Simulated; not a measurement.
# Strain response of CaC$_{2}$

The calculation used DFT r2SCAN, scalar-relativistic, plane waves, PAW. Settings: 500 eV cutoff, 6×6×4 k-mesh, Gaussian smearing of 0.02 eV, no spin polarisation.

The relaxed crystal:

```
Ca C
1.0
     3.77826    0.00000    0.00000
     0.00000    4.87097    0.00000
     0.00000    0.00000    5.32984
Ca C
2 4
Direct
  0.00000 0.00000 0.00000
  0.50000 0.50000 0.50000
  0.00000 0.87183 0.50000
  0.00000 0.12817 0.50000
  0.50000 0.37183 0.00000
  0.50000 0.62817 0.00000
```

Deformation: uniaxial strain along a, with the lengths of b and c and the atoms relaxed and the angles held, all within the symmetry that the strain leaves. Energies are extrapolated to zero smearing. Stress is positive in compression, on the Cartesian axes of the cell above. Gaps are generalised Kohn–Sham gaps over the whole zone.

```csv
strain (%),ΔE (meV/atom),a (Å),b (Å),c (Å),σxx (GPa),σyy (GPa),σzz (GPa),gap (eV)
-4.5,?,3.608,?,?,?,?,?,?
-3.0,4.4,3.665,4.922,5.339,2.92,0.01,0.00,2.70
-1.5,?,3.722,?,?,?,?,?,?
+0.0,0.0,3.778,4.871,5.330,0.00,0.01,0.00,2.75
+1.5,1.0,3.835,4.848,5.324,-1.34,0.00,0.00,2.77
+3.0,4.0,3.892,4.826,5.317,-2.61,0.00,-0.01,2.79
```

Q: Fill in the row at -4.5 %.

A: ΔE 10.2 meV/atom; b 4.951 Å; c 5.343 Å; σxx 4.49 GPa; σyy -0.03 GPa; σzz -0.03 GPa; gap 2.61 eV.

Q: Fill in the row at -1.5 %.

A: ΔE 1.1 meV/atom; b 4.896 Å; c 5.335 Å; σxx 1.42 GPa; σyy 0.01 GPa; σzz 0.00 GPa; gap 2.73 eV.

Timing: 12 of the runs behind this (inputs of 6 atoms) took 13 s to 2.4 min of wall time each (median 78 s), on one thread (processor not recorded). Among them: r2SCAN single point, 13 s; r2SCAN cell relaxation (5 runs), 1.9 to 2.4 min each. The times give a sense of scale, and aren't a controlled comparison. The program was a development build.
